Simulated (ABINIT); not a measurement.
NaTiO2:

```
Ti Na O
1.0
     1.50659    0.86983    5.39905
    -1.50659    0.86983    5.39905
     0.00000   -1.73966    5.39905
Ti Na O
1 1 2
Direct
  0.50000 0.50000 0.50000
  0.00000 0.00000 0.00000
  0.23620 0.23620 0.23620
  0.76380 0.76380 0.76380
```

The cell comes from a database or a generator and needn't be the stable form of this composition.

```yaml
Program: ABINIT 10.8.3 (patched build)
Task: relaxation of cell and atoms
Functional: LDA
Potentials_or_basis: JTH PAW LDA v2.0
Cutoff: 1088 eV
k_mesh: 5 × 5 × 5
Occupations: fermi-dirac, width 0.05 eV
Spin: no spin polarisation
```

At the start: pressure -8.8 GPa; volume 10.61 Å³/atom.

Task: How do energy, volume and symmetry change on relaxing?

Result: Over 8 steps the energy falls by 18.6 meV/atom and the volume is 10.05 Å³/atom (-5.3 %); space group R-3m (No. 166, to 0.05 Å).

The path:
```tsv
step	energy change (eV)	largest force (eV/Å)	pressure (GPa)	volume (Å³)
1	0.0000	0.3354	-8.82	42.45
2	-0.0525	0.0377	-4.29	41.32
3	-0.0701	0.2214	0.48	40.25
4	-0.0718	0.1726	0.33	40.25
5	-0.0742	0.0164	-0.03	40.21
6	-0.0743	0.0156	-0.04	40.21
7	-0.0743	0.0058	-0.02	40.19
8	-0.0743	0.0013	-0.01	40.18
```

Final structure:
```yaml
crystal:
  lattice:
    - [1.46772, 0.84739, 5.38468]
    - [-1.46772, 0.84739, 5.38468]
    - [0.00000, -1.69478, 5.38468]
  atoms:
    - { symbol: Ti, position: [0.50000, 0.50000, 0.50000] }
    - { symbol: Na, position: [0.00000, 0.00000, 0.00000] }
    - { symbol: O, position: [0.23658, 0.23658, 0.23658] }
    - { symbol: O, position: [0.76342, 0.76342, 0.76342] }
```

Caveat: the k mesh is coarse (spacing up to 0.49 Å⁻¹), so the values aren't converged; an odd number of electrons without spin polarisation forces a metal; a magnetic or distorted state may lie lower.

Time and hardware: the LDA cell relaxation behind this (4 atoms in its input) needed 23 min (wall time) on one thread of Arm Neoverse V2. The command was `abinit run.abi > log 2>&1`. The host was shared with other jobs.
